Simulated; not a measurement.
# Ionic part of the dielectric constant of GaN at 12 GPa, mode by mode

All numbers below come from DFT PBEsol, scalar-relativistic, plane waves, PAW. Plane waves to 420 eV; Γ-centred k mesh 10×10×10; fixed occupations. No spin polarisation. Phonons by linear response, acoustic sum rule imposed.

It takes space group F-43m (No. 216, cubic). Conventional cell: a = 4.414 Å, b = 4.414 Å, c = 4.414 Å, α = 90.00°, β = 90.00°, γ = 90.00°. Around Ga (site symmetry -43m) lie 4 N at 1.91 Å. Around N (site symmetry -43m) lie 4 Ga at 1.91 Å.

Other phases may be more stable at this pressure. The run warned that the force constants aren't converged on this k mesh, so the frequencies and all that is formed from them are rough.

The primitive cell has V = 21.51 Å³ and ε∞,yy = 5.702. Each polar mode adds Δε = (4.92064×10⁷/V)·S/ν² along y, with S its oscillator strength in e²/amu, ν in cm⁻¹ and V in Å³.

Problem. From these modes, find each Δε and ε0,yy.
```tsv
ν (cm⁻¹)	S_yy (e²/amu)
583.8	0.5928
```

Solution.
```
ν (cm⁻¹)    Δε
   583.8  3.98
```

The sum is 3.979, so ε0,yy = 9.68; the run's tensor has 9.68.

Problem. Where do the longitudinal modes lie for a wave vector along y?

Solution. At 761 cm⁻¹. The Lyddane–Sachs–Teller product Π(ν_LO/ν_TO)² = 1.70 matches ε0/ε∞ = 1.70.

This zinc-blende form isn't the usual stable structure of the compound at low pressure.

Cost: 1 run of about 0.58 core-minutes, on Intel Xeon Platinum 8488C (Sapphire Rapids) (shared hosts).